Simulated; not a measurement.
# Al₅HO₈ — O-17 NMR of the central transition

Cell: an entry of the Crystallography Open Database (COD; perhaps a calculated or model structure).

```cif
data_Al5HO8
_symmetry_space_group_name_H-M 'P6_3mc'
_symmetry_Int_Tables_number 186
_cell_length_a 5.6153
_cell_length_b 5.6153
_cell_length_c 8.8249
_cell_angle_alpha 90.000
_cell_angle_beta 90.000
_cell_angle_gamma 120.000
loop_
_atom_site_label
_atom_site_type_symbol
_atom_site_symmetry_multiplicity
_atom_site_Wyckoff_symbol
_atom_site_fract_x
_atom_site_fract_y
_atom_site_fract_z
Al1 Al 6 c 0.1657 0.3314 0.3647
Al7 Al 2 b 0.6667 0.3333 0.1589
Al9 Al 2 b 0.3333 0.6667 0.0474
H H 2 a 0.0000 0.0000 0.0935
O13 O 2 a 0.0000 0.0000 0.9825
O15 O 6 c 0.5145 0.0290 0.0002
O21 O 6 c 0.3315 0.1658 0.2622
O27 O 2 b 0.3333 0.6667 0.2545
```

One atom of each set is listed.

Level of theory: DFT, PBE, plane waves and PAW, scalar-relativistic, 420 eV cutoff, Γ-centred 5×5×3 k-points, Fermi–Dirac smearing 0.02 eV.

O-17 has I = 5/2 and Q = -25.58 mb (Pyykkö 2018); at 16.4 T its Larmor frequency is ν₀ = 94.7 MHz. Only the quadrupole interaction is simulated: positions count from each site's isotropic chemical shift, and J coupling is left out, as are shift anisotropy and dipolar coupling, which fast spinning averages.

Problem. What does the O-17 spectrum (fast magic-angle spinning) show for each site?

Solution. 

| site | first shell | C_Q (MHz) | η | P_Q (MHz) | δ_QIS (ppm) | breadth (kHz) |
| --- | --- | --- | --- | --- | --- | --- |
| O13 | 1 H at 0.98 Å, 3 Al at 1.92 Å | -6.30 | 0.00 | 6.30 | -26.5 | 5.39 |
| O15 | 4 Al at 1.81–2.04 Å; also 1 Al at 3.33 Å | -1.92 | 0.05 | 1.92 | -2.47 | 0.509 |
| O21 | 3 Al at 1.85–1.87 Å; also 1 H at 2.19 Å, 1 Al at 3.00 Å | 2.98 | 0.50 | 3.10 | -6.42 | 1.41 |
| O27 | 4 Al at 1.83–1.90 Å | -1.56 | 0.00 | 1.56 | -1.62 | 0.329 |

δ_QIS = −(ν_Q²/30ν₀²)[I(I+1) − 3/4](1 + η²/3) × 10⁶ ppm with ν_Q = 3|C_Q|/[2I(2I−1)]; it falls as 1/B₀² in ppm, and the breadth as 1/B₀ in kHz.

An axis of threefold or higher order runs through O13 and O27, so V_zz lies along it and η is zero. At O15 V_zz points along its shortest bond, to Al (within 7°). At O21 V_zz stands upright on the plane through its three neighbours (within 3°).

The largest force is 0.4 eV/Å, so the atoms aren't at the calculated equilibrium and relaxing them would move these values.

Time and hardware: the run behind this (28 atoms in its input) took 27 s of wall time on one thread of Arm Neoverse V2. The command was `dft run input.yaml --threads 1 --pin off --max-ram 2560MiB --backend cpu --events-out ev --progress --plain --runs-dir out`. The host was shared with other jobs. The program was a development build.
